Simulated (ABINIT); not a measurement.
The system is GaP.

```xyz
4
Lattice="3.8417 0.0000 0.0000 -1.9209 3.3270 0.0000 0.0000 0.0000 6.3329" Properties=species:S:1:pos:R:3 pbc="T T T"
Ga    0.0000    2.2180    0.0003
Ga    1.9209    1.1090    3.1668
P     0.0000    2.2180    2.3682
P     1.9209    1.1090    5.5346
```

Measurements of this composition are mostly on another form, of space group No. 216.

Base run:

* Program: ABINIT 10.8.3 (patched build)
* Functional: PBEsol
* Potentials or basis: JTH PAW PBE v2.0
* Cutoff: 544 eV
* k mesh: 8 × 8 × 4
* Occupations: fermi-dirac, width 0.05 eV
* Spin: no spin polarisation

Its results: band gap on the k mesh 1.27 eV, direct; pressure -0.5 GPa.

Task: The run is repeated on the same cell with these changes: functional from PBEsol to r2SCAN; cutoff from 544 eV to 653 eV; fine-grid cutoff from 1088.46 eV to 1251.72 eV. What comes out?

Result: Band gap on the k mesh 1.75 eV, direct; pressure -0.2 GPa.

Caveats: the PAW data sets were made with another functional, which shifts forces and pressure a little.

Wall time of the runs with 4 atoms in the input: PBEsol band structure, 2.2 min; r2SCAN band structure, 9 min. They ran on one thread of Arm Neoverse V1. Launch command: `abinit run.abi > log 2>&1`. This isn't a like-for-like benchmark. The hosts were shared with other jobs, which can slow a run.
